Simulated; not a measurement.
Input and command of a calculation (plane waves; scalar-relativistic PAW potentials unless the input names others):

```yaml
crystal:
  lattice:
    - [-5.5341593047, 5.5341593047, 2.698126456]
    - [5.5341593047, -5.5341593047, 2.698126456]
    - [5.5341593047, 5.5341593047, -2.698126456]
  atoms:
    - { symbol: Zr, position: [0.25, 0.75, 0.5] }
    - { symbol: Zr, position: [0.75, 0.25, 0.5] }
    - { symbol: Zr, position: [0.7807704897, 0.0787149481, 0.8594854378] }
    - { symbol: Zr, position: [0.9212850519, 0.7807704897, 0.7020555415] }
    - { symbol: Zr, position: [0.0787149481, 0.2192295103, 0.2979444585] }
    - { symbol: Zr, position: [0.2192295103, 0.9212850519, 0.1405145622] }
    - { symbol: Zr, position: [0.5787149481, 0.2807704897, 0.8594854378] }
    - { symbol: Zr, position: [0.4212850519, 0.7192295103, 0.1405145622] }
    - { symbol: Zr, position: [0.2807704897, 0.4212850519, 0.7020555415] }
    - { symbol: Zr, position: [0.7192295103, 0.5787149481, 0.2979444585] }
    - { symbol: Al, position: [0.75, 0.75, 0.0] }
    - { symbol: Al, position: [0.25, 0.25, 0.0] }
    - { symbol: Al, position: [0.3367178544, 0.1632821456, 0.5] }
    - { symbol: Al, position: [0.8367178544, 0.3367178544, 0.1734357088] }
    - { symbol: Al, position: [0.1632821456, 0.6632821456, 0.8265642912] }
    - { symbol: Al, position: [0.6632821456, 0.8367178544, 0.5] }
basis:
  ecutwfc: 420
  ecutrho_ratio: 1
kpoints:
  mp_grid: { grid: [8, 8, 8] }
hamiltonian:
  xc: pbe
scf:
  occupations: { method: gaussian, width: 0.1 }
  max_iter: 50
output:
  forces: true
  eigenvalues: true
  stress: true
```

```bash
dft run input.yaml --threads 1 --pin off --max-ram 2560MiB --backend cpu --events-out ev --progress --plain --runs-dir out
```

Abridged log:
```
Pseudopotentials: kind: paw
Pseudopotential: Zr, paw, valence charge 12, recommended cutoff 420 eV (normal)
Pseudopotential: Al, paw, valence charge 3, recommended cutoff 420 eV (normal)
Functional definition: PBE
Crystal: 16 atoms, lattice volume = 330.541 Å³
Basis set: ecut = 420 eV, 6441 PW (Γ), exchange–correlation on 96×96×96 points (8 copies of the dense FFT grid, shifted against one another)
Bands: 85, of which v1, the nominal top of the filled ones, is band 69 counted from 1 (68 counted from 0)
Symmetry: 16 space group operations
Space group: I4/mcm (ITA 140), of the structure as read, at distance tolerance 6.9e-5 Å
k-points: 59 of 512
Initial density: superposition of atomic densities (neutral atoms: chi_scale 0, normalization atom), corrected by the library's trained network
Initial wavefunctions: pseudopotential atomic-orbital guess
Functional: x = pbe(κ = 0.804, μ = 0.21951497), c = pbe(β = 0.06672455)
SCF iter   1: F=—  HF=-45070.797269 eV  |F-HF|=—  |Δ(HF+E_count)|=         —  Δρ=6.39e-3  dr2=7.42e-1  ethr=1.77e-3  ⟨swp⟩=5.3  Hψ=20225  notcnv=0
SCF iter   2: F=—  HF=-45070.755596 eV  |F-HF|=—  |Δ(HF+E_count)|=   4.17e-2  Δρ=3.25e-3  dr2=1.88e-1  ethr=5.38e-4  ⟨swp⟩=1.0  Hψ=5782  notcnv=0  defer=1
SCF iter   3: F=—  HF=-45070.741033 eV  |F-HF|=—  |Δ(HF+E_count)|=   1.46e-2  Δρ=5.87e-4  dr2=3.20e-3  ethr=1.37e-4  ⟨swp⟩=2.0  Hψ=5144  notcnv=0  defer=1
SCF iter   4: F=—  HF=-45070.740588 eV  |F-HF|=—  |Δ(HF+E_count)|=   4.45e-4  Δρ=1.18e-4  dr2=5.92e-5  ethr=2.32e-6  ⟨swp⟩=2.0  Hψ=7966  notcnv=0  defer=1
SCF iter   5: F=—  HF=-45070.739767 eV  |F-HF|=—  |Δ(HF+E_count)|=   8.21e-4  Δρ=2.88e-5  dr2=3.30e-6  ethr=4.29e-8  ⟨swp⟩=2.0  Hψ=8716  notcnv=0  defer=15
SCF iter   6: F=—  HF=-45070.739767 eV  |F-HF|=—  |Δ(HF+E_count)|=   2.01e-8  Δρ=5.62e-6  dr2=1.29e-7  ethr=2.39e-9  ⟨swp⟩=2.6  Hψ=7701  notcnv=0  defer=15
SCF iter   7: F=-45070.739767 eV  HF=-45070.739767 eV  |F-HF|=2.25e-9  |Δ(HF+E_count)|=   1.44e-8  Δρ=1.22e-6  dr2=5.22e-9  ethr=7.25e-11  ⟨swp⟩=9.4  Hψ=17166  notcnv=0
SCF 1 converged in 7 iterations: F = -45070.739767 eV  dr2 = 5.22e-9
SCF converged after 7 iterations
Free energy (F): -45070.739767 eV
Harris-Foulkes:  -45070.739767 eV  (|F-HF|=2.25e-9)
Internal energy: -45070.620929 eV  (E = F + TS)
E sigma→0 (E₀):  -45070.680348 eV
Entropy (-TS):   -0.118838 eV (-7.427 meV/atom)
Fermi energy:    11.668999 eV
--- Forces (eV/Å), atoms counted from 1 ---
  atom   1  Zr     0.00000000     0.00000000     0.00000000
  atom   2  Zr     0.00000000     0.00000000     0.00000000
  atom   3  Zr    -0.00561549     0.04279120     0.00000000
  atom   4  Zr     0.04279120     0.00561549     0.00000000
  atom   5  Zr    -0.04279120    -0.00561549     0.00000000
  atom   6  Zr     0.00561549    -0.04279120     0.00000000
  atom   7  Zr     0.04279120    -0.00561549     0.00000000
  atom   8  Zr    -0.04279120     0.00561549     0.00000000
  atom   9  Zr     0.00561549     0.04279120     0.00000000
  atom  10  Zr    -0.00561549    -0.04279120     0.00000000
  atom  11  Al     0.00000000     0.00000000     0.00000000
  atom  12  Al     0.00000000     0.00000000     0.00000000
  atom  13  Al    -0.01111564     0.01111564     0.00000000
  atom  14  Al     0.01111564     0.01111564     0.00000000
  atom  15  Al    -0.01111564    -0.01111564     0.00000000
  atom  16  Al     0.01111564    -0.01111564     0.00000000
--- Stress (GPa, compression-positive) ---
        3.321588       0.000000       0.000000
        0.000000       3.321588       0.000000
        0.000000       0.000000       3.259172
  P = ⅓ Tr σ = 3.3008 GPa (33.008 kbar)
```

Task: What should be changed?

Result: The fault is a density cutoff too low for products of the waves, which reach up to 4 times the waves' cutoff (basis.ecutrho_ratio: not typed → 1, the first being the value of the sound run). Setting it back cures it. The log, from which this was withheld above, says: «Warning: basis.ecutrho_ratio = 1 (ecutrho = 420 eV) is below the records' recommended 1680 eV» «settings of this run that can trade accuracy for cost: basis.ecutrho_ratio < 4. Do not mix this run's numbers with those of runs without the same settings; the input reference describes each key» The run converged all the same, with an energy at zero smearing 82.70 meV/atom below the reference's, pressure 3.30 GPa, largest force 0.043 eV/Å, no gap on the mesh, so convergence alone doesn't show that an input is right. A reference run on usual settings, whose relaxation ended at this geometry, converged, and the end of its own relaxation has pressure 0.01 GPa, largest force 0.002 eV/Å, no gap on the mesh.

It took 2.9 min on 1 thread of Intel(R) Xeon(R) Platinum 8259CL CPU @ 2.50GHz (Skylake/Cascade Lake), on a shared host, peak memory 1.5 GiB.